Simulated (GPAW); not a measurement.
# Au (Fm-3m) in GPAW: a series of runs

Aim: see how the results for Au move with the level of theory and the settings. Levels: revPBE+D3(BJ), revPBE+D4, BLYP+D3(BJ). Tasks: relaxation of cell and atoms.

Program: GPAW 26.7.0. These are calculated values, not measurements. Logs are shortened: lines on timing, memory, paths and dates and some standing lists are left out, and cuts for length are marked. The log counts tension as positive stress, the text compression.

### Step 1. The structure

The structure is cubic, space group Fm-3m (No. 225). The conventional cell has a = 4.070 Å, b = 4.070 Å, c = 4.070 Å, α = 90.00°, β = 90.00°, γ = 90.00°. Around Au (site symmetry m-3m) lie 12 Au at 2.88 Å.

### Step 2. Relaxation of cell and atoms, revPBE+D3(BJ)

Contents of run.py:

```python
from ase.calculators.mixing import SumCalculator
from ase.filters import FrechetCellFilter
from ase.io import read, write
from ase.optimize import LBFGS
from dftd3.ase import DFTD3
from gpaw import GPAW, PW

atoms = read('Au.xyz')

calc = GPAW(mode=PW(600),
            xc='revPBE',
            kpts={'size': (11, 11, 11), 'gamma': True},
            occupations={'name': 'fermi-dirac', 'width': 0.05},
            nbands=14,
            convergence={'density': 1e-05, 'forces': 0.0001},
            maxiter=150,
            txt='gpaw.txt')
atoms.calc = SumCalculator([calc, DFTD3(method='revpbe', damping='d3bj')])
opt = LBFGS(FrechetCellFilter(atoms), trajectory='relax.traj', logfile='-')
done = opt.run(fmax=0.01, steps=60)
calc.write('gs.gpw')
write('result.traj', atoms)
print('Converged:', done)
print('Cell:', atoms.cell.cellpar().round(4))
print('Volume:', round(atoms.get_volume(), 4))
print(atoms.get_scaled_positions().round(5))
```

Contents of Au.xyz:

```xyz
1
Lattice="0.0000000000 2.0350000000 2.0350000000 2.0350000000 0.0000000000 2.0350000000 2.0350000000 2.0350000000 0.0000000000" Properties=species:S:1:pos:R:3 pbc="T T T"
Au     0.0000000000      0.0000000000      0.0000000000
```

Potentials or basis: the program's PAW data sets (release 1.2.1) made for this functional, pw.

The run is started by

```bash
> OMP_NUM_THREADS=1 python run.py
```

gpaw.txt:

```text
__  _  _
 | _ |_)|_||  |
 |__||  | ||/\| - 26.7.0

Input parameters:
  mode=PW(ecut=600.0),
  convergence={'density': 1e-05, 'forces': 0.0001},
  kpts=MonkhorstPack(size=(11, 11, 11), gamma=True),
  maxiter=150,
  nbands=14,
  occupations=Occupations(name='fermi-dirac', width=0.05),
  xc=XC(name='revPBE')

Diagonalizing LCAO Hamiltonian
Converting LCAO to pw mode

       Au

Atoms  # Å, Bohr magnetons
|   | symbol |        x |        y |        z |    initial magnetic moments |
|---|--------|----------|----------|----------|-----------------------------|
| 0 |     Au | 0.000000 | 0.000000 | 0.000000 | ( 0.0000,  0.0000,  0.0000) |

Unit cell  # Å
| periodic |        x |        y |        z |  lengths |    angles |
|----------|----------|----------|----------|----------|-----------|
|      yes | 0.000000 | 2.035000 | 2.035000 | 2.877925 | 60.000000 |
|      yes | 2.035000 | 0.000000 | 2.035000 | 2.877925 | 60.000000 |
|      yes | 2.035000 | 2.035000 | 0.000000 | 2.877925 | 60.000000 |

Number of symmetries: 48
Symmetry operations  # r_c * U_cc + t_c -> r_c
|    | kind |            matrix            |
|----|------|------------------------------|
|  0 |  σ   |  1, 0, 0,  1, 0,-1,  1,-1, 0 |
|  1 |  C2  |  1, 0, 0,  1,-1, 0,  1, 0,-1 |
|  2 |  E   |  1, 0, 0,  0, 1, 0,  0, 0, 1 |
|  3 |  σ   |  1, 0, 0,  0, 0, 1,  0, 1, 0 |
|  4 |  C4  |  1, 0,-1,  1, 0, 0,  1,-1, 0 |
|  5 |  S6  |  1, 0,-1,  1,-1, 0,  1, 0, 0 |
|  6 |  σ   |  1, 0,-1,  0, 1,-1,  0, 0,-1 |
|  7 |  C3  |  1, 0,-1,  0, 0,-1,  0, 1,-1 |
|  8 |  S6  |  1,-1, 0,  1, 0, 0,  1, 0,-1 |
|  9 |  C4  |  1,-1, 0,  1, 0,-1,  1, 0, 0 |
| 10 |  C3  |  1,-1, 0,  0,-1, 1,  0,-1, 0 |
| 11 |  σ   |  1,-1, 0,  0,-1, 0,  0,-1, 1 |
| 12 |  σ   |  0, 1, 0,  1, 0, 0,  0, 0, 1 |
| 13 |  C4  |  0, 1, 0,  0, 1,-1, -1, 1, 0 |
[... 196 lines left out ...]
Stress tensor  # eV/Ang^3
|         x |         y |         z |
|-----------|-----------|-----------|
| -0.100324 | -0.000000 |  0.000000 |
| -0.000000 | -0.100324 |  0.000000 |
|  0.000000 |  0.000000 | -0.100324 |

Forces  # eV/Ang
|        x |       y |       z |
|----------|---------|---------|
| -0.00000 | 0.00000 | 0.00000 |  # Au   0

Interpolating wave functions to new cell

       Au

Atoms  # Å, Bohr magnetons
|   | symbol |         x |        y |        z |    initial magnetic moments |
|---|--------|-----------|----------|----------|-----------------------------|
| 0 |     Au | -0.000000 | 0.000000 | 0.000000 | ( 0.0000,  0.0000,  0.0000) |

Unit cell  # Å
| periodic |        x |        y |         z |  lengths |    angles |
|----------|----------|----------|-----------|----------|-----------|
|      yes | 0.000000 | 2.045423 |  2.045423 | 2.892664 | 60.000000 |
|      yes | 2.045423 | 0.000000 |  2.045423 | 2.892664 | 60.000000 |
|      yes | 2.045423 | 2.045423 | -0.000000 | 2.892664 | 60.000000 |

Number of symmetries: 48
Symmetry operations  # r_c * U_cc + t_c -> r_c
|    | kind |            matrix            |
|----|------|------------------------------|
|  0 |  σ   |  1, 0, 0,  1, 0,-1,  1,-1, 0 |
|  1 |  C2  |  1, 0, 0,  1,-1, 0,  1, 0,-1 |
|  2 |  E   |  1, 0, 0,  0, 1, 0,  0, 0, 1 |
|  3 |  σ   |  1, 0, 0,  0, 0, 1,  0, 1, 0 |
|  4 |  C4  |  1, 0,-1,  1, 0, 0,  1,-1, 0 |
|  5 |  S6  |  1, 0,-1,  1,-1, 0,  1, 0, 0 |
|  6 |  σ   |  1, 0,-1,  0, 1,-1,  0, 0,-1 |
|  7 |  C3  |  1, 0,-1,  0, 0,-1,  0, 1,-1 |
|  8 |  S6  |  1,-1, 0,  1, 0, 0,  1, 0,-1 |
|  9 |  C4  |  1,-1, 0,  1, 0,-1,  1, 0, 0 |
| 10 |  C3  |  1,-1, 0,  0,-1, 1,  0,-1, 0 |
| 11 |  σ   |  1,-1, 0,  0,-1, 0,  0,-1, 1 |
| 12 |  σ   |  0, 1, 0,  1, 0, 0,  0, 0, 1 |
| 13 |  C4  |  0, 1, 0,  0, 1,-1, -1, 1, 0 |
[... 144 lines left out ...]
SCF iterations
|iter     | |      energy | eigst |  dens |force |
|---------|-|-------------|-------|-------|------|
|iter:   1| |   -2.653208 | -2.06 |       |      |
|iter:   2| |   -2.650868 | -4.90 | -1.84 |      |
|iter:   3| |   -2.642764 | -3.76 | -1.89 |      |
|iter:   4| |   -2.643033 | -4.88 | -2.76 |      |
|iter:   5| |   -2.643191c| -4.58 | -3.05 |      |
|iter:   6| |   -2.643190c| -7.71c| -4.41 |      |
|iter:   7| |   -2.643190c| -7.49c| -4.72 |      |
|iter:   8| |   -2.643190c| -8.18c| -5.98c|      |
|iter:   9| |   -2.643190c| -9.27c| -6.29c|-24.07c|

Converged in 9 steps
Energy contributions relative to reference atoms: (reference = -516608.788256)

Energy contributions:
  Kinetic:          -4.790837
  Coulomb:           3.616858
  Zero:              0.150201
  External:          0.000000
  Xc:               -1.618757
  Entropy:          -0.001310
  Spinorbit:         0.000000
  ----------------------------
  Free energy:      -2.643845
  Extrapolated:     -2.643190
[... 25 lines left out ...]
Stress tensor  # eV/Ang^3
|         x |         y |         z |
|-----------|-----------|-----------|
| -0.080444 |  0.000000 |  0.000000 |
|  0.000000 | -0.080444 | -0.000000 |
|  0.000000 | -0.000000 | -0.080444 |

Forces  # eV/Ang
|       x |        y |        z |
|---------|----------|----------|
| 0.00000 | -0.00000 | -0.00000 |  # Au   0

Interpolating wave functions to new cell

       Au

Atoms  # Å, Bohr magnetons
|   | symbol |         x |        y |         z |    initial magnetic moments |
|---|--------|-----------|----------|-----------|-----------------------------|
| 0 |     Au | -0.000000 | 0.000000 | -0.000000 | ( 0.0000,  0.0000,  0.0000) |

Unit cell  # Å
| periodic |         x |         y |        z |  lengths |    angles |
|----------|-----------|-----------|----------|----------|-----------|
|      yes | -0.000000 |  2.047799 | 2.047799 | 2.896025 | 60.000000 |
|      yes |  2.047799 | -0.000000 | 2.047799 | 2.896025 | 60.000000 |
|      yes |  2.047799 |  2.047799 | 0.000000 | 2.896025 | 60.000000 |

Number of symmetries: 48
Symmetry operations  # r_c * U_cc + t_c -> r_c
|    | kind |            matrix            |
|----|------|------------------------------|
|  0 |  σ   |  1, 0, 0,  1, 0,-1,  1,-1, 0 |
|  1 |  C2  |  1, 0, 0,  1,-1, 0,  1, 0,-1 |
|  2 |  E   |  1, 0, 0,  0, 1, 0,  0, 0, 1 |
|  3 |  σ   |  1, 0, 0,  0, 0, 1,  0, 1, 0 |
|  4 |  C4  |  1, 0,-1,  1, 0, 0,  1,-1, 0 |
|  5 |  S6  |  1, 0,-1,  1,-1, 0,  1, 0, 0 |
|  6 |  σ   |  1, 0,-1,  0, 1,-1,  0, 0,-1 |
|  7 |  C3  |  1, 0,-1,  0, 0,-1,  0, 1,-1 |
|  8 |  S6  |  1,-1, 0,  1, 0, 0,  1, 0,-1 |
|  9 |  C4  |  1,-1, 0,  1, 0,-1,  1, 0, 0 |
| 10 |  C3  |  1,-1, 0,  0,-1, 1,  0,-1, 0 |
| 11 |  σ   |  1,-1, 0,  0,-1, 0,  0,-1, 1 |
| 12 |  σ   |  0, 1, 0,  1, 0, 0,  0, 0, 1 |
| 13 |  C4  |  0, 1, 0,  0, 1,-1, -1, 1, 0 |
[... 194 lines left out ...]
Stress tensor  # eV/Ang^3
|         x |         y |         z |
|-----------|-----------|-----------|
| -0.076147 | -0.000000 |  0.000000 |
| -0.000000 | -0.076147 |  0.000000 |
|  0.000000 |  0.000000 | -0.076147 |

Forces  # eV/Ang
|       x |        y |        z |
|---------|----------|----------|
| 0.00000 | -0.00000 | -0.00000 |  # Au   0

# Writing to gs.gpw (mode='')
```

stdout:

```text
Step          Energy          fmax
LBFGS:    0       -3.895139        0.357601
LBFGS:    1       -3.898541        0.066228
LBFGS:    2       -3.898701        0.002374
Converged: True
Cell: [ 2.896  2.896  2.896 60.    60.    60.   ]
Volume: 17.1748
[[0. 0. 0.]]
```

Wall time 31 s (1 thread of Arm Neoverse V1, shared host); peak memory 0.17 GiB.

What came out:

```yaml
Free_energy: -3.8993 eV
Relaxed_volume: 17.17 Å³/atom
Relaxed_cell: a = 2.896 Å, b = 2.896 Å, c = 2.896 Å, α = 60.00°, β = 60.00°, γ = 60.00°
Space_group_after_relaxing_to_0.05_Å: Fm-3m (No. 225)
Energy_gained_by_relaxing: 3.6 meV/atom
Ionic_steps: 3
Pressure_after_relaxing: 0.0 GPa
Band_gap_on_the_k_mesh: none (metal or under the smearing width)
Dispersion_energy_per_atom: -1.251 eV
```

Step by step:
```csv
step,energy change (eV),largest force (eV/Å),pressure (GPa),volume (Å³)
1,0.0000,0.0000,3.40,16.85
2,-0.0034,0.0000,0.62,17.12
3,-0.0036,0.0000,0.02,17.17
```

Final structure:
```
Au
1.0
     0.00000    2.04780    2.04780
     2.04780    0.00000    2.04780
     2.04780    2.04780    0.00000
Au
1
Direct
  0.00000 0.00000 0.00000
```

Caveat: with this Au data set, volumes or pressures lay over 1.5 % or 2 GPa off other programs in two to four cells of ten; the real-space grid changes only in steps as the cell moves; pairwise dispersion overbinds metals, which lowers pressure and volume. The run has no spin-orbit coupling, so splittings on Au are missing.

(Part 1 of 2 ends here.)
